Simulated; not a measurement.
Relaxing OsO₂

Level of theory: DFT PBE, scalar-relativistic, plane waves, PAW. (420 eV cutoff, 8×8×12 k-mesh, Gaussian smearing of 0.10 eV, no spin polarisation)

What was changed: uniaxial strain along c, with a, b and atoms relaxed: -6.0 %.

Spin–orbit coupling is left out, which can shift energies with elements as heavy as these.

Command:

```bash
dft run input.yaml --threads 1 --pin off --max-ram 2560MiB --backend cpu --events-out ev --progress --plain --runs-dir out
```

Input:

```yaml
crystal:
  lattice:
    - [4.5764520991, 0.0, 0.0]
    - [0.0, 4.5764520991, 0.0]
    - [0.0, 0.0, 3.0132301417]
  atoms:
    - { symbol: Os, position: [0.0, 0.0, 0.0] }
    - { symbol: Os, position: [0.5, 0.5, 0.5] }
    - { symbol: O, position: [0.3032869458, 0.3032869458, 0.0] }
    - { symbol: O, position: [0.1967130542, 0.8032869458, 0.5] }
    - { symbol: O, position: [0.8032869458, 0.1967130542, 0.5] }
    - { symbol: O, position: [0.6967130542, 0.6967130542, 0.0] }
basis:
  ecutwfc: 420
kpoints:
  mp_grid: { grid: [8, 8, 12] }
hamiltonian:
  xc: pbe
scf:
  occupations: { method: gaussian, width: 0.1 }
output:
  forces: true
  stress: true
  eigenvalues: true
relax:
  adjacent_minimum: "off"
  f_tol: 0.008
  max_steps: 40
  cell: { stress_tol: 0.015, fix: [c, angles] }
```

F is the free energy. Steps run on the plane waves of an earlier cell, but the last one, and at times one on the way, on a freshly chosen basis, so a repeated geometry can differ a little in energy. The held parts of the cell keep their stress, so P needn't end at zero.

Steps:

| step | F − F(1) (eV) | largest force component (eV/Å) | V (Å³/atom) | P (GPa) |
| --- | --- | --- | --- | --- |
| 1 | 0.0000 | 0.343 | 10.518 | 14.66 |
| 2 | -0.0622 | 0.239 | 10.785 | 6.10 |
| 3 | -0.0741 | 0.030 | 10.894 | 2.45 |
| 4 | -0.0744 | 0.000 | 10.890 | 2.50 |
| 5 | -0.0874 | 0.000 | 10.890 | 2.84 |
| 6 | -0.0870 | 0.000 | 10.906 | 2.40 |
| 7 | -0.0870 | 0.000 | 10.907 | 2.38 |
| 8 | -0.0875 | 0.000 | 10.907 | 2.38 |

Relaxed structure:

```yaml
crystal:
  lattice:
    - [4.66020, 0.00000, 0.00000]
    - [0.00000, 4.66020, 0.00000]
    - [0.00000, 0.00000, 3.01323]
  atoms:
    - { symbol: Os, position: [0.00000, 0.00000, 0.00000] }
    - { symbol: Os, position: [0.50000, 0.50000, 0.50000] }
    - { symbol: O, position: [0.29825, 0.29825, 0.00000] }
    - { symbol: O, position: [0.20175, 0.79825, 0.50000] }
    - { symbol: O, position: [0.79825, 0.20175, 0.50000] }
    - { symbol: O, position: [0.70175, 0.70175, 0.00000] }
```

Symmetry: P4_2/mnm, No. 136, tetragonal system. Conventional cell: a = 4.660 Å, b = 4.660 Å, c = 3.013 Å, α = 90.00°, β = 90.00°, γ = 90.00°. Os (site symmetry mmm) has 6 O at 1.97 to 2.01 Å as nearest neighbours. O (site symmetry m2m) has 3 Os at 1.97 to 2.01 Å as nearest neighbours.

The run converged. It took 110 s on 1 thread of Arm Neoverse V1 (shared host), peak memory 0.45 GiB.